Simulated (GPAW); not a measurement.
# BaTiO3 (P4mm) in GPAW: settings compared, part 2 of 2

GPAW 26.7.0. Earlier steps stand in the parts before.

## (4) Equation of state, vdW-DF2

run.py

```python
from ase.eos import EquationOfState
from ase.io import Trajectory, read
from ase.units import GPa
from gpaw import GPAW, PW

atoms = read('BaTiO3.cif')

traj = Trajectory('eos.traj', 'w')
volumes, energies = [], []
for x in [0.94, 0.96, 0.98, 1.0, 1.02, 1.04, 1.06]:
    a = atoms.copy()
    a.set_cell(atoms.cell * x**(1 / 3), scale_atoms=True)
    calc = GPAW(mode=PW(800),
                xc={'name': 'vdW-DF2', 'backend': 'libvdwxc'},
                kpts={'size': (4, 4, 4), 'gamma': True},
                occupations={'name': 'fermi-dirac', 'width': 0.05},
                nbands=36,
                convergence={'density': 1e-05, 'energy': 1e-05},
                maxiter=150,
                txt=f'eos-{x:.2f}.txt')
    a.calc = calc
    energies.append(a.get_potential_energy(force_consistent=True))
    volumes.append(a.get_volume())
    calc.write(f'eos-{x:.2f}.gpw')
    traj.write(a)
    print(f'{x:.2f} {volumes[-1]:10.4f} A^3 {energies[-1]:14.6f} eV', flush=True)

v0, e0, B = EquationOfState(volumes, energies, eos='birchmurnaghan').fit()
print(f'V0 = {v0:.4f} A^3, E0 = {e0:.6f} eV, B0 = {B / GPa:.2f} GPa')
```

BaTiO3.cif

```cif
data_BaTiO3
_cell_length_a 3.99980000
_cell_length_b 3.99980000
_cell_length_c 4.01800000
_cell_angle_alpha 90.00000000
_cell_angle_beta 90.00000000
_cell_angle_gamma 90.00000000
_space_group_name_H-M_alt 'P1'
_space_group_name_Hall 'P 1'
_space_group_IT_number 1
loop_
_space_group_symop_operation_xyz
'x,y,z'
loop_
_atom_site_label
_atom_site_type_symbol
_atom_site_symmetry_multiplicity
_atom_site_Wyckoff_symbol
_atom_site_fract_x
_atom_site_fract_y
_atom_site_fract_z
_atom_site_occupancy
Ba1 Ba 1 a 0.0000000000 0.0000000000 0.0000000000 1
Ti1 Ti 1 a 0.5000000000 0.5000000000 0.4900000000 1
O1 O 1 a 0.0000000000 0.5000000000 0.5170000000 1
O2 O 1 a 0.5000000000 0.0000000000 0.5170000000 1
O3 O 1 a 0.5000000000 0.5000000000 0.0190000000 1
```

Potentials or basis: GPAW PAW data sets (gpaw-data 1.2.1), pw.

Launch:

```console
$ OMP_NUM_THREADS=1 python run.py
```

Log:

```text
__  _  _
 | _ |_)|_||  |
 |__||  | ||/\| - 26.7.0

Input parameters:
  mode=PW(ecut=800.0),
  convergence={'density': 1e-05, 'energy': 1e-05},
  kpts=MonkhorstPack(size=(4, 4, 4), gamma=True),
  maxiter=150,
  nbands=36,
  occupations=Occupations(name='fermi-dirac', width=0.05),
  xc=XC(name='vdW-DF2', backend='libvdwxc')

Diagonalizing LCAO Hamiltonian
Converting LCAO to pw mode
   .---------.
  /|         |
 * |         |
 |O|         |
 | |  OTi    |
 | .---------.
 |/    O    /
 Ba--------*

Atoms  # Å, Bohr magnetons
|   | symbol |        x |        y |        z |    initial magnetic moments |
|---|--------|----------|----------|----------|-----------------------------|
| 0 |     Ba | 0.000000 | 0.000000 | 0.000000 | ( 0.0000,  0.0000,  0.0000) |
| 1 |     Ti | 1.972871 | 1.972871 | 1.942211 | ( 0.0000,  0.0000,  0.0000) |
| 2 |      O | 0.000000 | 1.972871 | 2.049231 | ( 0.0000,  0.0000,  0.0000) |
| 3 |      O | 1.972871 | 0.000000 | 2.049231 | ( 0.0000,  0.0000,  0.0000) |
| 4 |      O | 1.972871 | 1.972871 | 0.075310 | ( 0.0000,  0.0000,  0.0000) |

Unit cell  # Å
| periodic |        x |        y |        z |  lengths |    angles |
|----------|----------|----------|----------|----------|-----------|
|      yes | 3.945742 | 0.000000 | 0.000000 | 3.945742 | 90.000000 |
|      yes | 0.000000 | 3.945742 | 0.000000 | 3.945742 | 90.000000 |
|      yes | 0.000000 | 0.000000 | 3.963696 | 3.963696 | 90.000000 |

Number of symmetries: 8
Symmetry operations  # r_c * U_cc + t_c -> r_c
[... 155 lines left out ...]
poisson solver:
  ecut: 6400.0  # eV

xc functional:
  name: vdW-DF2 with libvdwxc
  Mode: serial
  Semilocal: GGA_X_RPW86+LDA_C_PW with 2 nearest neighbor stencil
  Local blocksize: 54 x 54 x 54
  PAW datasets: PBE

convergence criteria:
- Maximum integral of absolute [dens]ity change: 1e-05 electrons / valence electron
- Maximum [total energy] change in last 3 cyles: 1e-05 eV / valence electron
- Maximum integral of absolute [eigenst]ate change: 4e-08 eV^2 / valence electron
maximum number of iterations: 150

SCF iterations
|iter     | |      energy | eigst |  dens |
|---------|-|-------------|-------|-------|
|iter:   1| | -246.377013 | +0.17 |       |
|iter:   2| | -244.024867 | -1.49 | -0.82 |
|iter:   3| | -239.548915 | -0.75 | -0.89 |
|iter:   4| | -239.244415 | -1.90 | -1.40 |
|iter:   5| | -239.169458 | -2.70 | -1.57 |
|iter:   6| | -239.178619 | -3.19 | -1.90 |
|iter:   7| | -239.178706 | -4.33 | -2.78 |
|iter:   8| | -239.178549c| -4.92 | -3.07 |
|iter:   9| | -239.178587c| -5.47 | -3.40 |
|iter:  10| | -239.178589c| -6.82 | -4.05 |
|iter:  11| | -239.178590c| -7.65c| -4.64 |
|iter:  12| | -239.178590c| -8.63c| -5.23c|

Converged in 12 steps
Energy contributions relative to reference atoms: (reference = -250624.413696)

Energy contributions:
  Kinetic:          82.007238
  Coulomb:         -77.674455
  Zero:             -0.158396
  External:          0.000000
  Xc:             -243.352978
  Entropy:          -0.000000
  Spinorbit:         0.000000
  ----------------------------
  Free energy:    -239.178590
  Extrapolated:   -239.178590

dipole moment: (-34.891103, -34.891103, -33.392621)  # |e|*Ang

Fermi level: 9.079
Eigenvalues  # (at kpt = [0.000, 0.000, 0.000])
| band index |      eig [eV] | occ [0-2] |
|------------|---------------|-----------|
|          0 |       -48.531 |     2.000 |
|        ... |               |           |
|         12 |         5.906 |     2.000 |
|         13 |         5.906 |     2.000 |
|         14 |         6.850 |     2.000 |
|         15 |         6.850 |     2.000 |
|         16 |         6.941 |     2.000 |
|         17 |         7.866 |     2.000 |
[... 8 lines left out ...]
|         26 |        13.475 |     0.000 |
|         27 |        16.343 |     0.000 |
|        ... |               |           |
|         35 |        28.730 |     0.000 |

Gap: 1.929 eV
Transition (v -> c):
  (s=0, k=17, n=19, [0.50, 0.50, 0.50]) -> (s=0, k=0, n=20, [0.00, 0.00, 0.00])
Direct/indirect transitions are different
Direct gap: 2.163 eV
Transition at: (s=0, k=0, n=19, [0.00, 0.00, 0.00])
# Writing to eos-0.96.gpw (mode='')
```

eos-1.00.txt:

```text
SCF iterations
|iter     | |      energy | eigst |  dens |
|---------|-|-------------|-------|-------|
|iter:   1| | -246.655293 | +0.15 |       |
|iter:   2| | -244.261265 | -1.46 | -0.81 |
|iter:   3| | -239.885738 | -0.73 | -0.88 |
|iter:   4| | -239.536232 | -1.85 | -1.37 |
[... 36 lines left out ...]
|         16 |         6.512 |     2.000 |
|         17 |         7.335 |     2.000 |
[... 8 lines left out ...]
|         26 |        12.905 |     0.000 |
|         27 |        15.362 |     0.000 |
|        ... |               |           |
|         35 |        27.847 |     0.000 |

Gap: 1.833 eV
Transition (v -> c):
  (s=0, k=17, n=19, [0.50, 0.50, 0.50]) -> (s=0, k=0, n=20, [0.00, 0.00, 0.00])
Direct/indirect transitions are different
Direct gap: 2.097 eV
Transition at: (s=0, k=0, n=19, [0.00, 0.00, 0.00])
# Writing to eos-1.00.gpw (mode='')
```

Results:

| Quantity | Value |
| --- | --- |
| Equilibrium volume | 13.81 Å³/atom (rough: see the caveat) |
| Bulk modulus at fixed shape and positions | 149 GPa (rough) |

Energy against volume, from the lowest point:
| volume (Å³/atom) | energy (meV/atom) |
| --- | --- |
| 12.085 | 126.33 |
| 12.342 | 87.76 |
| 12.599 | 57.20 |
| 12.856 | 33.74 |
| 13.113 | 16.83 |
| 13.371 | 5.78 |
| 13.628 | 0.00 |

Caveat: the k mesh is coarse (spacing up to 0.39 Å⁻¹), so the values aren't converged; the minimum lies near or beyond the end of the volumes run; the cell was scaled at fixed shape and fractional positions, which overstates the stiffness of a crystal with free parameters, most of all of layers and chains; the PAW data sets were made with another functional, which shifts forces and pressure a little. The run has no spin-orbit coupling, so splittings on Ba are missing.

## (5) Band structure, PBEint, spin-orbit coupling, no magnetisation

run.py

```python
import numpy as np
from ase import Atoms
from ase.dft.bandgap import bandgap
from ase.io import write
from ase.units import GPa
from gpaw import GPAW, PW, setup_paths
from gpaw.spinorbit import soc_eigenstates

setup_paths.insert(0, '.')

atoms = Atoms(['Ba', 'Ti', 'O', 'O', 'O'],
              cell=[[3.9998, 0.0, 0.0],
                    [0.0, 3.9998, 0.0],
                    [0.0, 0.0, 4.018]],
              scaled_positions=[[0.0, 0.0, 0.0],
                                [0.5, 0.5, 0.49],
                                [0.0, 0.5, 0.517],
                                [0.5, 0.0, 0.517],
                                [0.5, 0.5, 0.019]],
              pbc=True)

calc = GPAW(mode=PW(800),
            xc='GGA_X_PBEINT+GGA_C_PBEINT',
            kpts={'size': (4, 4, 4), 'gamma': True},
            occupations={'name': 'fermi-dirac', 'width': 0.05},
            nbands=36,
            convergence={'density': 1e-05, 'energy': 1e-05},
            maxiter=150,
            txt='gpaw.txt')
atoms.calc = calc
energy = atoms.get_potential_energy()
forces = atoms.get_forces()
stress = atoms.get_stress()
calc.write('gs.gpw')
write('result.traj', atoms)
print(f'Energy: {energy:.6f} eV')
print('Forces (eV/A):')
print(forces.round(4))
print('Stress (GPa):', (stress / GPa).round(3))
print('Fermi level:', round(calc.get_fermi_level(), 4), 'eV')
print(f'Gap: {bandgap(calc)[0]:.4f} eV, direct: {bandgap(calc, direct=True)[0]:.4f} eV')

path = atoms.cell.bandpath('GXMGZRAZ,XR,MA', npoints=100, eps=1e-4)
bs_calc = calc.fixed_density(kpts=path, symmetry='off', nbands=53,
                             convergence={'bands': 'CBM+6.0', 'eigenstates': 1e-6}, txt='bands.txt')
bs = bs_calc.band_structure()
bs.write('bs.json')
print(f'Gap on the path: {bandgap(bs_calc)[0]:.4f} eV')

soc = soc_eigenstates(bs_calc, theta=90, phi=45)
np.savetxt('soc_bands.dat', soc.eigenvalues(), fmt='%.4f')
mesh = soc_eigenstates('gs.gpw', theta=90, phi=45)
np.savetxt('soc_mesh.dat', mesh.eigenvalues(), fmt='%.4f')
print('Fermi level with spin-orbit coupling:', round(mesh.fermi_level, 4), 'eV')
```

Potentials or basis: PAW data sets generated in the run's folder for this functional, pw.

Launch:

```console
$ gpaw-setup -f GGA_X_PBEINT+GGA_C_PBEINT Ba O Ti
$ OMP_NUM_THREADS=1 python run.py
```

The run converged. Its results:

```yaml
Free_energy: -40.3483 eV
Pressure: -0.2 GPa
Largest_force: 0.288 eV/Å
Band_gap_on_the_k_mesh: 1.77 eV, indirect (least direct gap 2.00 eV)
Band_gap_along_the_path: 1.77 eV, indirect (least direct gap 2.00 eV)
```

Forces in eV/Å, atoms in the order of the input:
```
Ba   0.000  0.000  0.044
Ti   0.000  0.000 -0.174
O    0.000  0.000 -0.079
O    0.000  0.000 -0.079
O    0.000  0.000  0.288
```

Stress tensor (GPa, compression positive):
```
-0.52  0.00  0.00
 0.00 -0.52  0.00
 0.00  0.00  0.50
```

Levels at the corners of the path, in eV from the valence-band top:
```
point  band 36  band 37  band 38  band 39  band 40  band 41  band 42  band 43  band 44  band 45
    Γ    -0.38    -0.23    -0.23    -0.23    -0.23     1.77     1.77     1.98     1.98     2.00
    X    -1.71    -0.94    -0.94    -0.83    -0.83     2.12     2.12     3.52     3.52     3.56
    M    -1.04    -0.88    -0.88    -0.08    -0.08     3.56     3.56     3.58     3.58     3.97
    Γ    -0.38    -0.23    -0.23    -0.23    -0.23     1.77     1.77     1.98     1.98     2.00
    Z    -1.88    -0.72    -0.72    -0.68    -0.68     1.93     1.93     3.57     3.57     3.60
    R    -0.97    -0.81    -0.81    -0.16    -0.16     3.55     3.55     3.60     3.60     3.95
    A    -0.09    -0.08    -0.08     0.00     0.00     4.20     4.20     4.20     4.20     4.21
    Z    -1.88    -0.72    -0.72    -0.68    -0.68     1.93     1.93     3.57     3.57     3.60
    X    -1.71    -0.94    -0.94    -0.83    -0.83     2.12     2.12     3.52     3.52     3.56
    R    -0.97    -0.81    -0.81    -0.16    -0.16     3.55     3.55     3.60     3.60     3.95
    M    -1.04    -0.88    -0.88    -0.08    -0.08     3.56     3.56     3.58     3.58     3.97
    A    -0.09    -0.08    -0.08     0.00     0.00     4.20     4.20     4.20     4.20     4.21
```

Caveat: the k mesh is coarse; spin-orbit coupling was added after a scalar SCF, so levels and gaps hold it while energy, forces, pressure and moments don't; this program's spin-orbit splittings come out too wide for heavy elements.

## (6) Summary

```tsv
task	level	potentials or basis	spin	eigensolver	band path	band points	spin axis theta (degrees)	spin axis phi (degrees)	gap on the mesh (eV)	pressure (GPa)	largest force (eV/Å)
band structure	BLYP	PAW data sets generated in the run's folder for this functional, pw	SOC, no magnetisation	davidson	GXMGZRAZ,XR,MA	80	90	0	1.83	9.2	0.28
band structure	LDA	the program's PAW data sets (release 1.2.1) made for this functional, pw	SOC, no magnetisation	-	GXMGZRAZ,XR,MA	60	54.7	45	1.71	-7.2	0.42
equation of state	vdW-DF2	GPAW PAW data sets (gpaw-data 1.2.1), pw	off	-	-	-	-	-	-	-	-
band structure	PBEint	PAW data sets generated in the run's folder for this functional, pw	SOC, no magnetisation	-	GXMGZRAZ,XR,MA	100	90	45	1.77	-0.2	0.29
```

Alike in all rows: cell as given; k mesh 4 × 4 × 4; cutoff (eV) 800; smearing fermi-dirac 0.05 eV; the mesh is coarse, so values aren't converged.

Caveats: some runs use coarse meshes; spin-orbit coupling was added after a scalar SCF, so levels and gaps hold it while energy, forces, pressure and moments don't (some runs); this program's spin-orbit splittings come out too wide for heavy elements (some runs); the minimum lies near or beyond the end of the volumes run (some runs); the cell was scaled at fixed shape and fractional positions, which overstates the stiffness of a crystal with free parameters, most of all of layers and chains (some runs); the PAW data sets were made with another functional, which shifts forces and pressure a little (some runs).

Absolute energies hang on the potentials; compare differences alone.
